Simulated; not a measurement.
Run this with the Python package of the program (0.2.0) and show what comes out.

`thteo.py`
```python
'''Berry-phase polarisation of ThTeO, and a Born charge from a small shift.'''

from dataclasses import dataclass
import warnings

import dft
import numpy as np
from pymatgen.core import Lattice, Structure
from pymatgen.io.ase import AseAtomsAdaptor


@dataclass(frozen=True)
class Settings:
    functional: str = 'r2scan'
    k_spacing: float = 0.32
    filling: str = 'fixed'


cfg = Settings()

warnings.simplefilter('ignore', dft.DeckWarning)

pmg_structure = Structure(
    Lattice([[4.128, 0.0, 0.0], [0.0, 4.128, 0.0], [0.0, 0.0, 7.558]]),
    ['Th', 'Th', 'Te', 'Te', 'O', 'O'],
    [
        [0.5, 0.0, 0.1708],
        [0.0, 0.5, 0.8292],
        [0.5, 0.0, 0.6348],
        [0.0, 0.5, 0.3652],
        [0.0, 0.0, 0.0],
        [0.5, 0.5, 0.0],
    ],
)
cell = dft.Crystal.from_ase(AseAtomsAdaptor.get_atoms(pmg_structure))

def berry(structure):
    return (
        structure.calculation()
        .functional(cfg.functional)
        .pseudopotentials('paw')
        .basis(23 * dft.Ry, xc_grid=2)
        .kpoints(spacing=cfg.k_spacing)
        .mixing('broyden', preconditioner='kerker')
        .occupations(cfg.filling)  # whole-number filling, right only where there is a gap
        .polarization()
        .run()
        .polarization()
    )


vectors = np.array(cell.lattice.vectors)
shifted = cell.move(0, to=np.array(cell.sites[0].position) + 0.01 * np.linalg.inv(vectors)[1])
before, after = berry(cell), berry(shifted)
for label, p in (('as typed', before), ('shifted', after)):
    print(label, 'reduced polarisation:', [round(axis.reduced, 4) for axis in p.axes], 'modulo', p.modulus)
# take the change on the nearest branch, then turn it into a dipole per cell
change = np.array([b.reduced - a.reduced for a, b in zip(before.axes, after.axes)])
change -= before.modulus * np.round(change / before.modulus)
dipole = change @ vectors
print('dipole change (e A):', np.round(dipole, 4) + 0.0)
print('column of the Born charge of', cell.sites[0].symbol, 'for a shift along y:', np.round(dipole / 0.01, 2) + 0.0)
```

```console
$ python thteo.py
as typed reduced polarisation: [16.0, 18.0, 28.0] modulo 2
shifted reduced polarisation: [16.0, 18.0143, 28.0] modulo 2
dipole change (e A): [0.     0.0589 0.    ]
column of the Born charge of Th for a shift along y: [0.   5.89 0.  ]
```

Reading the output:
- The settings weren't tested for convergence.
- The cutoff lies under the one recommended for these potentials.
- Spin-orbit coupling, which matters for elements this heavy, is left out.
- The starting cell is as deposited in a crystallographic database; the results hold for this polymorph, which needn't be the stable one.
- Polarisation is defined up to a quantum, so only the change along a continuous path has meaning.
- The script silences the warnings on its input, which a real study should read.
- Hardware and time: 57 s on 1 thread of Arm Neoverse V1 (shared host), peak memory 0.54 GiB.

(Lines on the test bed's own set-up are left out of the output.)
